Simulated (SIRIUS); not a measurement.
## SnS under changes of volume

One of the cells (24.389 Å³/atom); the others are scaled copies at fixed shape and fractional positions:

```
Sn S
1.0
     0.00000    2.90000    2.90000
     2.90000    0.00000    2.90000
     2.90000    2.90000    0.00000
Sn S
1 1
Direct
  0.50000 0.50000 0.50000
  0.00000 0.00000 0.00000
```

Measurements of this composition are mostly on another form, of space group No. 62.

| Item | Value |
| --- | --- |
| Program | SIRIUS 7.12.0 |
| Functional | LDA |
| Potentials or basis | all-electron FP-LAPW |
| Cutoff | 158 eV |
| Basis | apw+lo standard |
| k mesh | 8 × 8 × 8 |
| Occupations | fermi-dirac, width 0.05 eV |
| Spin | no spin polarisation |

```tsv
volume (Å³/atom)	energy over the lowest point (meV/atom)	gap on the mesh (eV)
22.926	0.00	0.73
23.413	1.14	0.70
23.901	?	?
24.389	14.92	0.66
24.877	26.92	0.59
25.365	41.58	0.50
25.852	58.79	0.42
```

Q: What does the run at 23.901 Å³/atom give?

A: Energy over the lowest point 6.39 meV/atom; gap on the mesh 0.68 eV.

Worked out: A Birch-Murnaghan fit of order 3 (a polynomial in V^(-2/3)) to the other rows has its minimum at 23.04 Å³/atom with B0 = V·E''(V) = 68 GPa and B' = 4.6. It gives 6.25 meV/atom at 23.901 Å³/atom, against the run's 6.39. A parabola through the other rows of the gap, of slope -1.69 eV per unit of ln V there, gives 0.69 eV, against the run's 0.68.

Energies are extrapolated to zero smearing.

Caveats: spin-orbit coupling is left out, which moves the levels of the heavy elements.

A mesh can miss the band edges.

Timing: 7 timed runs behind this (LDA equation of state; inputs of 2 atoms) took 48 to 54 s of wall time each (median 51 s), on one thread of Arm Neoverse V1. The hosts were shared with other jobs.
